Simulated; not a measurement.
LDA, PBE, PBEsol and r²SCAN on YbP

```xyz
2
Lattice="0.0000 2.7757 2.7757 2.7757 0.0000 2.7757 2.7757 2.7757 0.0000" Properties=species:S:1:pos:R:3 pbc="T T T"
Yb    2.7757    2.7757    2.7757
P     0.0000    0.0000    0.0000
```

Atoms are numbered in the order listed.

The conventional cell has a = 5.551 Å, b = 5.551 Å, c = 5.551 Å, α = 90.00°, β = 90.00°, γ = 90.00°. Yb (atom 1) has 6 P at 2.78 Å as nearest neighbours. Around P (atom 2) lie 6 Yb at 2.78 Å.

The cell is COD entry 1539819, as deposited and not checked against the literature; nothing was relaxed.

Semilocal functionals without a Hubbard term describe localised f shells poorly; where the shell is localised, the real material differs.

Spin–orbit coupling is left out, though it moves levels of the heavy atoms by tenths of an eV or more.

One fixed cell is solved with several functionals by LAPW (all electrons), scalar-relativistically. A positive pressure means that the functional wants a larger cell.

The runs use a Γ-centred 13×13×13 k mesh, Fermi–Dirac smearing of 0.03 eV, basis error target 0.25 meV/atom, no spin polarisation.

(1) Order the settings by the pressure that they give at this fixed cell, lowest first.
A. PBEsol
B. PBE
C. r²SCAN
D. LDA

Results:

(1) D (-3.91 GPa), A (-1.37 GPa), C (2.02 GPa), B (2.39 GPa).

Timing: 4 timed runs behind this (inputs of 2 atoms) needed 40 to 60 s of wall time each, on one thread (processor not recorded). Launch command of the longest: `dft run input.yaml --threads 1 --pin off --max-ram 3072MiB --backend cpu --events-out ev --progress --plain --runs-dir out`. The program was a development build.
